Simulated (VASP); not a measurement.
# AlAs (F-43m) in VASP: settings compared

One crystal, AlAs, is run at these levels: PBE, LDA; tasks: G0W0 quasiparticle levels, Born charges and dielectric tensor, optical spectrum.

Everything below comes from runs of VASP 6.6.1. Logs are shortened: lines on timing, memory, paths and dates and some standing lists are left out, and cuts for length are marked.

**The experiment to reproduce.**

A printed reference work, textbook reports, for a bulk crystal of AlAs: high-frequency dielectric constant 8.16.

The runs below are set against these values where they give the same quantity.

### 1 Starting point

It takes space group F-43m (No. 216, cubic). The conventional cell has a = 5.661 Å, b = 5.661 Å, c = 5.661 Å, α = 90.00°, β = 90.00°, γ = 90.00°. As (site symmetry -43m) is surrounded by 4 Al at 2.45 Å. Al (site symmetry -43m) has 4 As at 2.45 Å as nearest neighbours.

### 2 G0W0 quasiparticle levels, PBE

File POSCAR:

```
AlAs
1.0
    0.0000000000      2.8304000000      2.8304000000
    2.8304000000      0.0000000000      2.8304000000
    2.8304000000      2.8304000000      0.0000000000
As Al
1 1
Direct
    0.7500000000      0.7500000000      0.7500000000
    0.0000000000      0.0000000000      0.0000000000
```

File INCAR.step1:

```
PREC = Accurate
ENCUT = 450
EDIFF = 1E-8
ISMEAR = 0
SIGMA = 0.01
LREAL = False
LASPH = True
NELM = 80
ALGO = Normal
LWAVE = True
LCHARG = False
GGA = PE
```

File INCAR.step2:

```
PREC = Accurate
ENCUT = 450
EDIFF = 1E-8
ISMEAR = 0
SIGMA = 0.01
LREAL = False
LASPH = True
NELM = 1
ALGO = Exact
LWAVE = True
LCHARG = False
GGA = PE
NBANDS = 276
LOPTICS = True
ISTART = 1
```

File INCAR.step3:

```
PREC = Accurate
ENCUT = 450
EDIFF = 1E-8
ISMEAR = 0
SIGMA = 0.01
LREAL = False
LASPH = True
ALGO = EVGW0
LWAVE = False
LCHARG = False
GGA = PE
NELMGW = 1
NBANDS = 276
ENCUTGW = 100
NOMEGA = 48
PRECFOCK = Fast
ISTART = 1
NBANDSGW = 12
```

File KPOINTS:

```
Automatic mesh
0
Gamma
  3 3 3
```

Potentials or basis: VASP PAW PBE potentials, release 64 (As_GW, Al_GW).

Run with:

```sh
$ cat potpaw_PBE.64/As_GW/POTCAR potpaw_PBE.64/Al_GW/POTCAR > POTCAR
$ cp INCAR.step1 INCAR
$ mpirun -np 1 vasp_std > vasp.out
$ cp INCAR.step2 INCAR
$ mpirun -np 1 vasp_std > vasp.out
$ cp INCAR.step3 INCAR
$ mpirun -np 1 vasp_std > vasp.out
```

OUTCAR:

```text
PREC = Accurate
   ENCUT = 450
   EDIFF = 1E-8
   ISMEAR = 0
   LREAL = False
   LASPH = True
   GGA = PE
   NELMGW = 1
   ENCUTGW = 100
   PRECFOCK = Fast
   ISTART = 1

 Found      4 irreducible k-points:

 Following reciprocal coordinates:
            Coordinates               Weight
  0.000000  0.000000  0.000000      1.000000
  0.333333  0.000000  0.000000      8.000000
  0.333333  0.333333  0.000000      6.000000
 -0.333333  0.333333  0.000000     12.000000
   k-points           NKPTS =      4   k-points in BZ     NKDIM =     27   number of bands    NBANDS=    276
   number of dos      NEDOS =    301   number of ions     NIONS =      2
   total plane-waves  NPLWV =  21952
   dimension x,y,z NGX =    28 NGY =   28 NGZ =   28
   dimension x,y,z NGXF=    56 NGYF=   56 NGZF=   56
   ions per type =               1   1
   NGX,Y,Z   is equivalent  to a cutoff of  11.63, 11.63, 11.63 a.u.
   NGXF,Y,Z  is equivalent  to a cutoff of  23.26, 23.26, 23.26 a.u.
 SYSTEM =  unknown system
   PREC   = accura    normal or accurate (medium, high low for compatibility)
   ISTART =      1    job   : 0-new  1-cont  2-samecut
   ICHARG =      0    charge: 1-file 2-atom 10-const
   ISPIN  =      1    spin polarized calculation?
   LNONCOLLINEAR =      F non collinear calculations
   LSORBIT =      F    spin-orbit coupling
   LASPH  =      T    aspherical Exc in radial PAW
   ENCUT  =  450.0 eV  33.07 Ry    5.75 a.u.   6.92  6.92  6.92*2*pi/ulx,y,z
   NELM   =     60;   NELMIN=  2; NELMDL=  0     # of ELM steps
   EDIFF  = 0.1E-07   stopping-criterion for ELM
   LREAL  =      F    real-space projection
   EDIFFG = 0.1E-06   stopping-criterion for IOM
   NSW    =      0    number of steps for IOM
   IBRION =     -1    ionic relax: 0-MD 1-quasi-New 2-CG
   NFREE  =      0    steps in history (QN), initial steepest desc. (CG)
   ISIF   =      0    stress and relaxation
   ISYM   =      3    0-nonsym 1-usesym 2-fastsym
   POTIM  = 0.5000    time-step for ionic-motion
   TEBEG  =    0.0;   TEEND  =   0.0 temperature during run
   PSTRESS=    0.0 pullay stress
   NELECT =       8.0000    total number of electrons
   NUPDOWN=      -1.0000    fix difference up-down
   EMIN   =  10.00;   EMAX   =-10.00  energy-range for DOS
   EFERMI =   0.00;   METHOD = LEGACY
   ISMEAR =     0;   SIGMA  =   0.01  broadening in eV -4-tet -1-fermi 0-gaus
   EFERMI_NEDOS =   21; number of points for ismear=-14 and -15
   IALGO  =     38    algorithm
   IMIX   =      4    mixing-type and parameters
     AMIX     =   0.40;   BMIX     =  1.00
     AMIX_MAG =   1.60;   BMIX_MAG =  1.00
  volume/ion in A,a.u.               =      22.67       153.02
  Fermi-wavevector in a.u.,A,eV,Ry     =   0.918150  1.735052 11.469706  0.843000
  Thomas-Fermi vector in A             =   2.043199
   LORBIT       =      0    0 simple, 1 ext, 2 COOP (PROOUT), +10 PAW based schemes
   GGA     = PE    functional components
   LHFCALC =     T    Hartree Fock is set to
   PRECFOCK=fast      Normal, Fast or Accurate (Low or Medium for compatibility)
   ENCUT4O =  -1.0   cutoff for four orbital integrals eV
   NKREDX  =     1    reduce k-point grid by
   NKREDY  =     1    reduce k-point grid by
   NKREDZ  =     1    reduce k-point grid by
   AEXX    =    1.0000 exact exchange contribution
   HFSCREEN=    0.0000 screening length (either q_TF or 0.3 A-1)
   HFSCREENC=   0.0000 screening length for correlation (either q_TF or 0.3 A-1)
   ENCUTFOCK=  -1.0 apply spherical cutoff to Coloumb kernel
   IVDW    =     0    specifies the selected vdW correction
   LEPSILON=     F    determine dielectric tensor
   LRPA    =     F    only Hartree local field effects (RPA)
   LRPAFORCE           =     F    calculate RPA forces
   ENCUTGW             = 100.0    cutoff for response function in eV
   ENCUTGWSOFT         =  80.0    soft cutoff for Coulomb kernel in GW response function in eV
   ENCUTLF             =  -1.0    cutoff for local field effects
   NELMGW              =     1    number of iterations in solving QP/BSE equation
   NELMHF              =     1    number of iterations in the inner HF iteration
   NKREDLFX            =     1    NKREDLFY  =   1   NKREDLFZ  =   1
 non-spin polarized calculation
 Gauss-broadening in eV      SIGMA  =   0.01
  energy-cutoff  :      450.00
  volume of cell :       45.35
 maximum number of plane-waves:      1002
  NGX = 16; NGY = 16; NGZ = 16
   NGX = 13   NGY = 13   NGZ = 13
 maximum number of plane-waves:       113
 NGX is ok and might be reduce to    14

 QP shifts <psi_nk| G(iteration)W_0 |psi_nk>: iteration 1
 for sc-GW calculations column KS-energies equals QP-energies in previous step
 and V_xc(KS)=  KS-energies - (<T + V_ion + V_H > + <T+V_H+V_ion>^1  + <V_x>^1)

 k-point   1 :       0.0000    0.0000    0.0000
  band No.  KS-energies  QP-energies   sigma(KS)   V_xc(KS)     V^pw_x(r,r')   Z            occupation Imag(sigma)

      1      -8.3334      -8.9171     -11.6891     -10.8834     -17.8582       0.7246       2.0000       1.2554
      2       3.5353       2.9699     -12.0301     -11.2964     -13.6192       0.7706       2.0000       0.0821
      3       3.5353       2.9699     -12.0301     -11.2964     -13.6192       0.7706       2.0000       0.0821
      4       3.5353       2.9699     -12.0301     -11.2964     -13.6192       0.7706       2.0000       0.0821
      5       5.5669       5.9799      -9.3828      -9.9194      -5.1830       0.7696       0.0000      -0.0788
      6       7.7457       7.8870      -8.9414      -9.1275      -4.4303       0.7588       0.0000      -0.1095
      7       7.7457       7.8870      -8.9414      -9.1275      -4.4303       0.7588       0.0000      -0.1095
      8       7.7457       7.8870      -8.9414      -9.1275      -4.4303       0.7588       0.0000      -0.1095
      9      12.3652      12.2164      -7.6298      -7.4384      -2.1530       0.7779       0.0000      -0.3472
     10      12.4762      12.5865      -8.9272      -9.0745      -3.6484       0.7481       0.0000      -0.2036
     11      12.4762      12.5865      -8.9272      -9.0745      -3.6484       0.7481       0.0000      -0.2036
     12      14.9039      14.7530      -7.7646      -7.5650      -1.9594       0.7562       0.0000      -0.5313

 k-point   2 :       0.3333    0.0000    0.0000
  band No.  KS-energies  QP-energies   sigma(KS)   V_xc(KS)     V^pw_x(r,r')   Z            occupation Imag(sigma)

      1      -7.3745      -7.8419     -11.8946     -11.2376     -17.7919       0.7114       2.0000       1.0432
      2      -0.9944      -1.6678     -10.8852      -9.9704     -13.6264       0.7360       2.0000       0.1950
      3       2.8608       2.2619     -11.8120     -11.0329     -13.5167       0.7686       2.0000       0.0827
      4       2.8608       2.2619     -11.8120     -11.0329     -13.5167       0.7686       2.0000       0.0827
      5       5.8524       6.0705      -8.9660      -9.2496      -4.7830       0.7687       0.0000      -0.0797
      6       8.3245       8.4360      -8.7720      -8.9185      -4.1428       0.7616       0.0000      -0.1234
      7       8.3245       8.4360      -8.7720      -8.9185      -4.1428       0.7616       0.0000      -0.1234
      8      11.0142      11.0604      -8.8845      -8.9467      -3.6930       0.7428       0.0000      -0.2315
      9      12.5134      12.5570      -8.8082      -8.8664      -3.4158       0.7481       0.0000      -0.2765
     10      12.5134      12.5570      -8.8082      -8.8664      -3.4158       0.7481       0.0000      -0.2765
     11      12.8667      12.7933      -7.9956      -7.9010      -2.5536       0.7756       0.0000      -0.3432
     12      17.4350      17.4886      -8.7114      -8.7841      -2.4028       0.7371       0.0000      -0.6609

 k-point   3 :       0.3333    0.3333    0.0000
  band No.  KS-energies  QP-energies   sigma(KS)   V_xc(KS)     V^pw_x(r,r')   Z            occupation Imag(sigma)

      1      -7.0303      -7.4755     -12.0009     -11.3654     -17.7612       0.7005       2.0000       0.9547
      2      -0.7874      -1.4134     -11.1761     -10.3265     -13.8609       0.7368       2.0000       0.1843
      3       1.7176       1.0612     -11.3930     -10.5224     -13.3550       0.7539       2.0000       0.0941
      4       1.7176       1.0612     -11.3930     -10.5224     -13.3550       0.7539       2.0000       0.0941
      5       5.4596       5.4424      -8.1837      -8.1614      -4.0975       0.7748       0.0000      -0.0803
      6       6.4823       6.5265      -8.4708      -8.5278      -4.2607       0.7745       0.0000      -0.0875
      7      11.6514      11.8326      -9.5445      -9.7903      -4.1102       0.7372       0.0000      -0.2554
      8      11.6514      11.8326      -9.5445      -9.7903      -4.1102       0.7372       0.0000      -0.2554
      9      12.5423      12.8267      -9.6100      -9.9869      -4.2387       0.7547       0.0000      -0.2826
     10      14.4171      14.4876      -9.0139      -9.1078      -3.2591       0.7514       0.0000      -0.3943
     11      17.1579      17.1681      -8.5001      -8.5136      -2.2750       0.7479       0.0000      -0.6431
     12      17.7947      17.7800      -8.9467      -8.9271      -2.5870       0.7548       0.0000      -0.7890

 k-point   4 :      -0.3333    0.3333    0.0000
  band No.  KS-energies  QP-energies   sigma(KS)   V_xc(KS)     V^pw_x(r,r')   Z            occupation Imag(sigma)

      1      -6.4706      -6.8718     -12.3188     -11.7393     -17.8755       0.6924       2.0000       0.8488
      2      -1.5716      -2.2543     -10.9117      -9.9714     -13.9439       0.7260       2.0000       0.2252
      3      -0.0238      -0.7308     -10.6038      -9.6572     -12.8616       0.7468       2.0000       0.1379
      4       1.9772       1.3355     -11.4954     -10.6484     -13.3800       0.7577       2.0000       0.0898
      5       6.0685       6.0920      -8.3139      -8.3442      -4.1210       0.7739       0.0000      -0.0862
      6       9.8457       9.9592      -9.2919      -9.4414      -4.5482       0.7587       0.0000      -0.1570
      7      10.7797      10.9284      -9.1156      -9.3165      -3.8466       0.7400       0.0000      -0.2234
      8      11.0998      11.2947      -9.2932      -9.5560      -3.9734       0.7419       0.0000      -0.2337
      9      11.4261      11.5516      -9.0989      -9.2668      -3.8191       0.7474       0.0000      -0.2326
     10      12.3725      12.4088      -8.8155      -8.8635      -3.5306       0.7555       0.0000      -0.2609
     11      17.8105      17.7135      -8.1492      -8.0199      -2.0343       0.7509       0.0000      -0.6771
     12      18.2421      18.1336      -8.2933      -8.1484      -2.0993       0.7487       0.0000      -0.7465
```

It took 24 s on 1 thread of Intel Xeon 6975P-C (Granite Rapids), shared host; peak memory 0.29 GiB.

These settings aren't checked as converged: the numbers below hold their error.

What came out:

```
Band gap on the k mesh, mean-field level : 1.92 eV, indirect (least direct gap 2.03 eV)
Quasiparticle gap                        : 2.47 eV
Least direct quasiparticle gap           : 3.01 eV
```

Caveat: the k mesh is coarse (spacing up to 0.64 Å⁻¹), so the values aren't converged; bands, screening cutoff and mesh are small and nothing is extrapolated, so the quasiparticle values aren't converged; an odd mesh through Γ misses points on the zone boundary, where band edges often lie.

### 3 G0W0 quasiparticle levels, PBE

POSCAR is that of step 2.

INCAR.step1 is that of step 2.

INCAR.step2, as its differences from that of step 2:

```diff
@@ -12,3 +12,3 @@
 GGA = PE
-NBANDS = 276
+NBANDS = 185
 LOPTICS = True
```

INCAR.step3, as its differences from that of step 2:

```diff
@@ -12,4 +12,4 @@
 NELMGW = 1
-NBANDS = 276
-ENCUTGW = 100
+NBANDS = 185
+ENCUTGW = 260
 NOMEGA = 48
```

KPOINTS is that of step 2.

Potentials or basis: VASP PAW PBE potentials, release 64 (As_GW, Al_GW).

Run with:

```sh
$ cat potpaw_PBE.64/As_GW/POTCAR potpaw_PBE.64/Al_GW/POTCAR > POTCAR
$ cp INCAR.step1 INCAR
$ mpirun -np 1 vasp_std > vasp.out
$ cp INCAR.step2 INCAR
$ mpirun -np 1 vasp_std > vasp.out
$ cp INCAR.step3 INCAR
$ mpirun -np 1 vasp_std > vasp.out
```

OUTCAR:

```text
PREC = Accurate
   ENCUT = 450
   EDIFF = 1E-8
   ISMEAR = 0
   LREAL = False
   LASPH = True
   GGA = PE
   NELMGW = 1
   ENCUTGW = 260
   PRECFOCK = Fast
   ISTART = 1

 Found      4 irreducible k-points:

 Following reciprocal coordinates:
            Coordinates               Weight
  0.000000  0.000000  0.000000      1.000000
  0.333333  0.000000  0.000000      8.000000
  0.333333  0.333333  0.000000      6.000000
 -0.333333  0.333333  0.000000     12.000000
   k-points           NKPTS =      4   k-points in BZ     NKDIM =     27   number of bands    NBANDS=    185
   number of dos      NEDOS =    301   number of ions     NIONS =      2
   total plane-waves  NPLWV =  21952
   dimension x,y,z NGX =    28 NGY =   28 NGZ =   28
   dimension x,y,z NGXF=    56 NGYF=   56 NGZF=   56
   ions per type =               1   1
   NGX,Y,Z   is equivalent  to a cutoff of  11.63, 11.63, 11.63 a.u.
   NGXF,Y,Z  is equivalent  to a cutoff of  23.26, 23.26, 23.26 a.u.
 SYSTEM =  unknown system
   PREC   = accura    normal or accurate (medium, high low for compatibility)
   ISTART =      1    job   : 0-new  1-cont  2-samecut
   ICHARG =      0    charge: 1-file 2-atom 10-const
[... 53 lines left out ...]
 Gauss-broadening in eV      SIGMA  =   0.01
  energy-cutoff  :      450.00
  volume of cell :       45.35
 maximum number of plane-waves:      1002
  NGX = 16; NGY = 16; NGZ = 16
   NGX = 13   NGY = 13   NGZ = 13
 maximum number of plane-waves:       432

 QP shifts <psi_nk| G(iteration)W_0 |psi_nk>: iteration 1
 for sc-GW calculations column KS-energies equals QP-energies in previous step
 and V_xc(KS)=  KS-energies - (<T + V_ion + V_H > + <T+V_H+V_ion>^1  + <V_x>^1)

 k-point   1 :       0.0000    0.0000    0.0000
  band No.  KS-energies  QP-energies   sigma(KS)   V_xc(KS)     V^pw_x(r,r')   Z            occupation Imag(sigma)

      1      -8.3334      -9.0419     -11.8547     -10.8834     -17.8582       0.7294       2.0000       1.2249
      2       3.5353       2.8398     -12.1977     -11.2964     -13.6192       0.7716       2.0000       0.0663
      3       3.5353       2.8398     -12.1977     -11.2964     -13.6192       0.7716       2.0000       0.0663
      4       3.5353       2.8398     -12.1977     -11.2964     -13.6192       0.7716       2.0000       0.0663
      5       5.5669       5.9038      -9.4816      -9.9194      -5.1830       0.7693       0.0000      -0.0814
      6       7.7457       7.8513      -8.9885      -9.1275      -4.4303       0.7597       0.0000      -0.1083
      7       7.7457       7.8513      -8.9885      -9.1275      -4.4303       0.7597       0.0000      -0.1083
      8       7.7457       7.8513      -8.9885      -9.1275      -4.4303       0.7597       0.0000      -0.1083
      9      12.3652      12.2060      -7.6399      -7.4384      -2.1530       0.7905       0.0000      -0.3468
     10      12.4762      12.5625      -8.9588      -9.0745      -3.6484       0.7453       0.0000      -0.2065
     11      12.4762      12.5625      -8.9588      -9.0745      -3.6484       0.7453       0.0000      -0.2065
     12      14.9039      14.7491      -7.7696      -7.5650      -1.9594       0.7568       0.0000      -0.5317
[... 36 lines left out ...]
      1      -6.4706      -7.0120     -12.5225     -11.7393     -17.8755       0.6913       2.0000       0.8187
      2      -1.5716      -2.3259     -11.0125      -9.9714     -13.9439       0.7245       2.0000       0.2100
      3      -0.0238      -0.8009     -10.6990      -9.6572     -12.8616       0.7459       2.0000       0.1252
      4       1.9772       1.2330     -11.6319     -10.6484     -13.3800       0.7566       2.0000       0.0796
      5       6.0685       6.0676      -8.3453      -8.3442      -4.1210       0.7730       0.0000      -0.0863
      6       9.8457       9.9003      -9.3693      -9.4414      -4.5482       0.7575       0.0000      -0.1605
      7      10.7797      10.8937      -9.1630      -9.3165      -3.8466       0.7424       0.0000      -0.2269
      8      11.0998      11.2446      -9.3602      -9.5560      -3.9734       0.7399       0.0000      -0.2338
      9      11.4261      11.5073      -9.1578      -9.2668      -3.8191       0.7447       0.0000      -0.2323
     10      12.3725      12.3786      -8.8554      -8.8635      -3.5306       0.7565       0.0000      -0.2592
     11      17.8105      17.7012      -8.1656      -8.0199      -2.0343       0.7504       0.0000      -0.6814
     12      18.2421      18.1145      -8.3192      -8.1484      -2.0993       0.7471       0.0000      -0.7500
```

OUTCAR.step1:

```text
PREC = Accurate
   ENCUT = 450
   EDIFF = 1E-8
   ISMEAR = 0
   LREAL = False
[... 151 lines left out ...]
      4.24560      4.24560      4.24560         0.000000      0.000000      0.000000
      0.00000      0.00000      0.00000        -0.000000     -0.000000     -0.000000
 -----------------------------------------------------------------------------------
    total drift:                                0.000000      0.000000      0.000000

  FREE ENERGIE OF THE ION-ELECTRON SYSTEM (eV)
  ---------------------------------------------------
  free  energy   TOTEN  =        -8.9526343382 eV

  energy  without entropy=       -8.9526343382  energy(sigma->0) =       -8.95263434
```

Wall time 45 s (1 thread of Intel Xeon 6975P-C (Granite Rapids), shared host); peak memory 0.5 GiB.

These settings aren't checked as converged: the numbers below hold their error.

What came out:

```yaml
Band_gap_on_the_k_mesh_mean-field_level: 1.92 eV, indirect (least direct gap 2.03 eV)
Quasiparticle_gap: 2.58 eV
Least_direct_quasiparticle_gap: 3.06 eV
```

Caveat: the k mesh is coarse (spacing up to 0.64 Å⁻¹), so the values aren't converged; bands, screening cutoff and mesh are small and nothing is extrapolated, so the quasiparticle values aren't converged; an odd mesh through Γ misses points on the zone boundary, where band edges often lie.

[end of part 1 of 2]
